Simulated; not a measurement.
HfS2 (P-3m1) from a database of computed structures, relaxed with r2SCAN+rVV10 in a PAW code. It is trigonal, P-3m1 (No. 164); conventional cell a = 3.630 Å, c = 5.879 Å, 22.36 Å³ an atom. Hf has 6 S at 2.54 Å; S has 3 Hf at 2.54 Å.

The axes x, y and z are those of this cell:
```xyz
3
Lattice="3.6302 0.0000 0.0000 -1.8151 3.1439 0.0000 0.0000 0.0000 5.8787" Properties=species:S:1:pos:R:3 pbc="T T T"
Hf    0.0000    0.0000    0.0000
S     1.8151    1.0480    4.4407
S     0.0000    2.0959    1.4380
```

Unstrained: The PBE gap is indirect, 1.027 eV (k = (-0.083, 0.003, 0.003) to L), below the direct gap of 1.893 eV at k = (0, 1/4, 1/4). The r2SCAN gap is indirect, 1.345 eV (k = (-0.083, 0.003, 0.003) to L), below the direct gap of 2.241 eV at k = (0, 1/4, 1/4). The HSE06 gap is indirect, 1.851 eV (k = (-0.083, 0.003, 0.003) to L), below the direct gap of 2.821 eV at k = (0, 1/4, 1/4). Meshes: PBE 12×12×4, r2SCAN 12×12×4, HSE06 6×6×4. Strains are changes of length per length, and xy shears are angles. After each strain the atoms were relaxed again with r2SCAN+rVV10 within the symmetry that the strain leaves, so tilts or polar shifts that break it weren't tested; points keep the names that they have in the unstrained zone. The values are computed, spin-unpolarised, and not measurements.

(1) Apply xy shear, engineering strain (angle) -0.81 %. How far does the gap move, against the unstrained cell?

(2) Apply isotropic -5.23 % on every length. How far does the gap move, against the unstrained cell?

(3) For epitaxial -2.92 % in the xy plane, how far does the free direction move, and what happens to the gap?

(4) Apply uniaxial -3.57 % along y, other directions held. How far does the gap move, against the unstrained cell?

(5) Order the strained cells by their HSE06 gap, smallest first.
A. epitaxial -2.92 % in the xy plane
B. xy shear, engineering strain (angle) -0.81 %
C. uniaxial -3.57 % along y, other directions held
D. isotropic -5.23 % on every length

Answers

(1) PBE: the gap goes from 1.027 to 1.014 eV (-0.013 eV); the L points, equivalent before, split by 22 meV, and the conduction bottom lies at those like (1/2, 1/2, 1/2); the edges go from (-0.083, 0.003, 0.003) → L to (-0.073, -0.018, 0.003) → L. r2SCAN: the gap goes from 1.345 to 1.331 eV (-0.014 eV); the L points, equivalent before, split by 24 meV, and the conduction bottom lies at those like (1/2, 1/2, 1/2); the edges go from (-0.083, 0.003, 0.003) → L to (-0.073, -0.018, 0.003) → L. HSE06: the gap goes from 1.851 to 1.836 eV (-0.015 eV); the L points, equivalent before, split by 26 meV, and the conduction bottom lies at those like (1/2, 1/2, 1/2); the edges go from (-0.083, 0.003, 0.003) → L to (-0.073, -0.018, 0.003) → L.

(2) PBE: the gap goes from 1.027 to 0.229 eV (-0.798 eV); the edges go from (-0.083, 0.003, 0.003) → L to Γ → L. r2SCAN: the gap goes from 1.345 to 0.523 eV (-0.822 eV); the edges go from (-0.083, 0.003, 0.003) → L to Γ → L. HSE06: the gap goes from 1.851 to 0.931 eV (-0.920 eV); the edges go from (-0.083, 0.003, 0.003) → L to Γ → L.

(3) The normal strain at zero normal stress is +1.19 %, 0.41 of the in-plane strain with the sign turned. PBE: the gap goes from 1.027 to 0.715 eV (-0.312 eV); the edges go from (-0.083, 0.003, 0.003) → L to Γ → L. r2SCAN: the gap goes from 1.345 to 1.039 eV (-0.306 eV); the edges go from (-0.083, 0.003, 0.003) → L to Γ → L. HSE06: the gap goes from 1.851 to 1.496 eV (-0.355 eV); the edges go from (-0.083, 0.003, 0.003) → L to Γ → L.

(4) PBE: the gap goes from 1.027 to 0.752 eV (-0.275 eV); the edges go from (-0.083, 0.003, 0.003) → L to Γ → L. r2SCAN: the gap goes from 1.345 to 1.073 eV (-0.272 eV); the edges go from (-0.083, 0.003, 0.003) → L to Γ → L. HSE06: the gap goes from 1.851 to 1.540 eV (-0.311 eV); the edges go from (-0.083, 0.003, 0.003) → L to Γ → L.

(5) D (0.93 eV), A (1.50 eV), C (1.54 eV), B (1.84 eV).

No spin-orbit coupling is included; it can move band edges with weight on the heavy atoms by tenths of an eV.

Where an edge lies off the special points, it is a point of the mesh or the k point where a search put PBE's edge or least direct gap, reused for the other functionals, whose own edges may lie a little apart.

Coordinates of k points refer to the reciprocal vectors of the primitive cell of the runs.

The meshes of the hybrids are coarse, so their gaps aren't converged to the digits shown.

Wall time of the runs with 3 atoms in the input: PBE single point (5 runs), 1.6 to 7.7 s each; r2SCAN single point (5 runs), 4.4 to 18 s each; HSE06 single point (5 runs), 46 to 92 s each. They ran on 4 threads of Arm Neoverse V1. Launch command: `dft run input.yaml --threads 4 --pin off --max-ram 5529MiB --backend cpu --events-out ev --progress --plain --runs-dir out`. The times give a sense of scale, and aren't a controlled comparison. The hosts were shared with other jobs. The program was a development build.
